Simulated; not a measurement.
**Where the states of HfRh₃ lie**

```
CELL_PARAMETERS angstrom
3.91100 0.00000 0.00000
0.00000 3.91100 0.00000
0.00000 0.00000 3.91100
ATOMIC_POSITIONS crystal
Hf 0.00000 0.00000 0.00000
Rh 0.00000 0.50000 0.50000
Rh 0.50000 0.00000 0.50000
Rh 0.50000 0.50000 0.00000
```

The cell comes from COD entry 1537856, which wasn't checked; take it as a given geometry.

Spin polarisation is left out, and whether a magnetic state lies lower isn't shown here.

Spin–orbit coupling is left out, though it moves levels of the heavy atoms by tenths of an eV or more.

These are results of DFT, PBEsol, all-electron LAPW, scalar-relativistic, not measurements.

Sampling and basis: a Γ-centred 9×9×9 k mesh, Fermi–Dirac smearing of 0.05 eV, basis error target 0.5 meV/atom, no spin polarisation.

Which of the resolved shells contributes most within 0.3 eV of the Fermi level?

Rh 4d, with 70 % of all states there; Hf 5d follows with 14 %.

Where is the centre of the filled Rh 4d states between -14 eV and the top of the filled states?

-2.52 eV from the Fermi level.

Tabulate the density of states.

States per eV and cell, averaged over 0.6 eV, from -11.8 to 6.6 eV, with energies (bin centres) from the Fermi level; empty bins are left out. The partial columns, the largest 4 alone, are projections on Löwdin-orthogonalised atomic shells (those that the program's projection atoms carry: the occupied ones and, for some elements, an empty d or f shell; other empty shells have no column), summed over atoms of an element. Weights on diffuse s and p shells depend on that basis and aren't pure angular character.
```csv
E (eV),total,Rh 4d,Hf 4f,Hf 5d,Rh 5s
-11.6,12.54,0.01,12.52,0.00,0.00
-11.0,10.80,0.01,10.79,0.00,0.00
-7.4,0.07,0.00,0.00,0.00,0.05
-6.8,0.24,0.00,0.00,0.00,0.15
-6.2,0.39,0.02,0.00,0.01,0.23
-5.6,0.74,0.13,0.00,0.05,0.35
-5.0,3.76,2.22,0.00,0.48,0.64
-4.4,7.12,5.35,0.00,0.85,0.63
-3.8,5.29,4.42,0.00,0.55,0.21
-3.2,5.29,4.58,0.00,0.46,0.15
-2.6,5.42,4.64,0.00,0.36,0.27
-2.0,7.68,6.60,0.00,0.62,0.29
-1.4,6.38,5.34,0.00,0.60,0.29
-0.8,5.78,4.98,0.00,0.43,0.17
-0.2,4.24,3.07,0.00,0.57,0.17
0.4,2.90,2.43,0.00,0.21,0.06
1.0,1.18,0.94,0.00,0.09,0.05
1.6,0.13,0.02,0.00,0.03,0.02
2.2,1.50,0.38,0.00,0.72,0.17
2.8,6.00,1.81,0.00,3.20,0.67
3.4,4.41,1.39,0.00,2.42,0.36
4.0,1.56,0.24,0.00,1.03,0.16
4.6,1.65,0.24,0.00,1.01,0.17
5.2,1.27,0.20,0.00,0.75,0.12
5.8,0.72,0.11,0.00,0.37,0.06
6.4,1.17,0.13,0.00,0.33,0.11
```

The run behind this (4 atoms in its input) needed 3.6 min of wall time on one thread of Arm Neoverse V1, with a peak memory of 0.67 GiB. The command was `dft run input.yaml --threads 1 --pin off --max-ram 4096MiB --backend cpu --events-out ev --progress --plain --runs-dir out`. The host was shared, so the time is rough. The program was a development build.
